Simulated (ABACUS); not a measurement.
**Cu3N in ABACUS: the effect of functional**

The system is Cu3N.

```
Cu N
1.0
     3.83221    0.00000    0.00000
     0.00000    3.83221    0.00000
     0.00000    0.00000    3.83221
Cu N
3 1
Direct
  0.00000 0.00000 0.50000
  0.00000 0.50000 0.00000
  0.50000 0.00000 0.00000
  0.00000 0.00000 0.00000
```

The cell isn't the ideal one: volume scaled by 1.02.

Alike in all runs:

| Property | Result |
| --- | --- |
| Program | ABACUS 3.10.1 |
| Task | equation of state |
| Potentials or basis | SG15 ONCV 1.2 PBE |
| Cutoff | 1252 eV |
| Density cutoff | 5007 eV |
| Basis | plane waves |
| k mesh | 5 × 5 × 5 |
| Occupations | fermi-dirac, width 0.05 eV |
| Spin | no spin polarisation |

```tsv
functional	gap on the mesh (eV)	pressure (GPa)
LDA	1.27	-11.3
PBE	1.25	-0.1
PBEsol	?	?
revPBE	1.24	2.8
RPBE	1.24	3.9
```

Task: What does the run with functional PBEsol give?

Result: gap on the mesh 1.23 eV; pressure -6.2 GPa.

Caveats: an odd mesh through Γ misses points on the zone boundary, where band edges often lie; the potentials were made for another functional, which shifts forces and pressure (some runs).

Wall-clock times with 4 atoms in the input: LDA equation of state, 46 s; PBE equation of state, 47 s; RPBE equation of state, 53 s; revPBE equation of state, 69 s; PBEsol equation of state, 76 s. They ran on 4 MPI ranks of AMD EPYC 7571. This isn't a like-for-like benchmark. The hosts were shared, so the times are rough.
